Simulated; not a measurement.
# LaMg3, one cell by several methods

```
CELL_PARAMETERS angstrom
0.00000 3.74650 3.70904
3.74650 0.00000 3.70904
3.74650 3.74650 0.00000
ATOMIC_POSITIONS crystal
La 0.00000 0.00000 0.00000
Mg 0.50000 0.50000 0.50000
Mg 0.25000 0.25000 0.25000
Mg 0.75000 0.75000 0.75000
```

Atoms are numbered in the order listed.

The cell is COD entry 1522791, as deposited and not checked against the literature; nothing was relaxed. It is an old determination, and later ones may differ. The listed cell was then made from it by scaling, straining or moving an atom.

Spin–orbit coupling is left out, though it moves levels of the heavy atoms by tenths of an eV or more.

Levels of theory: DFT, LDA, PAW with the program's default frozen-core files, scalar-relativistic; DFT, LDA, all-electron LAPW, scalar-relativistic.

For PAW: a Γ-centred 9×9×9 k mesh, Fermi–Dirac smearing of 0.03 eV, cutoff 420 eV, no spin polarisation; the PAW files were made with PBE, and the program remakes their frozen cores for this functional. LAPW targets a basis error of 0.5 meV/atom. The runs share mesh, smearing and spin set-up. Plane-wave (PAW) pressures include the program's estimate of the Pulay term.

Stress and pressure are positive in compression.

PAW results:

| quantity | PAW |
| --- | --- |
| pressure (GPa) | -2.06 |
| stress xx (GPa) | -2.15 |
| stress zz (GPa) | -1.87 |

Q: What does full-potential LAPW give for the same quantities?

A: 
```csv
quantity,LAPW
pressure (GPa),-2.03
stress xx (GPa),-2.12
stress zz (GPa),-1.84
```

Cost: of two timed runs behind this (inputs of 4 atoms), the shorter took 20 s of wall time and the longer 51 s, on one thread of AMD EPYC 7R43 (Zen 3). Launch command: `dft run input.yaml --threads 1 --pin off --max-ram 4096MiB --backend cpu --events-out ev --progress --plain --runs-dir out`. The hosts were shared with other jobs. The program was a development build.
